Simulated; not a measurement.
**Li8CeO6: a ladder of calculations**

Cell of run 1: a computed structure from the Materials Project (it need not be an observed phase), taken as it stands.

```cif
data_Li8CeO6
_symmetry_space_group_name_H-M 'R-3:H'
_symmetry_Int_Tables_number 148
_cell_length_a 5.5673
_cell_length_b 5.5673
_cell_length_c 16.0345
_cell_angle_alpha 90.000
_cell_angle_beta 90.000
_cell_angle_gamma 120.000
loop_
_atom_site_label
_atom_site_type_symbol
_atom_site_symmetry_multiplicity
_atom_site_Wyckoff_symbol
_atom_site_fract_x
_atom_site_fract_y
_atom_site_fract_z
Li1 Li 6 c 0.0000 0.0000 0.3549
Li2 Li 18 f 0.9613 0.3152 0.5425
Ce Ce 3 a 0.0000 0.0000 0.0000
O O 18 f 0.6611 0.9792 0.5808
```

One atom of each set is listed; the run and its k-mesh use a cell of 15 atoms with edges of 6.24, 6.24, 6.24 Å.

All runs are DFT with the program (plane waves and PAW, scalar-relativistic unless spin–orbit coupling is named, Γ-centred meshes, Fermi–Dirac smearing where given) in this cell.

Run 1: PBE, atoms as given; 420 eV, 5×5×5 k-points, smearing 0.02 eV.
Run 2: r2SCAN, atoms as given; 500 eV, 5×5×5 k-points, smearing 0.02 eV.
Run 3: PBE, gradients read without the response of the cores, atoms as given; 420 eV, 5×5×5 k-points, smearing 0.02 eV.

| run | Li2 V_zz (η) | Ce V_zz (η) | O V_zz (η) |
| --- | --- | --- | --- |
| 1 | -0.12 (0.59) | -11.63 (0.00) | -1.64 (0.32) |
| 2 | -0.12 (0.64) | -11.79 (0.00) | -1.69 (0.33) |
| 3 | ? | ? | ? |

V_zz in 10²¹ V/m²; 3 of the 4 sets of like atoms are followed.

**Question.** Estimate the row of run 3.

**Answer.** Li2: -0.12 (0.59); Ce: -11.43 (0.00); O: -1.66 (0.32). It lies nearest to run 1, from whose tensors on these sites it differs by 0.19 at most (largest principal value of the difference, on Ce). Taken one at a time, the response of the cores moves the tensors on these sites by up to 0.19 (largest principal value of the change, on Ce), the functional (r2SCAN with its higher cutoff) by 0.16 (Ce).

Without spin–orbit coupling the gradients at and beside Ce can be off by some per cent, at some sites by more. With these PAW files V_zz is typically within 2 to 3 % of all-electron values, but misses above 10 % occur on Li.

Time and hardware: 3 timed runs behind this (inputs of 15 atoms) took 14 to 65 s of wall time each, on one thread of Arm Neoverse V2. Launch command: `dft run input.yaml --threads 1 --pin off --max-ram 2560MiB --backend cpu --events-out ev --progress --plain --runs-dir out`. The hosts were shared, so the times are rough. The program was a development build.
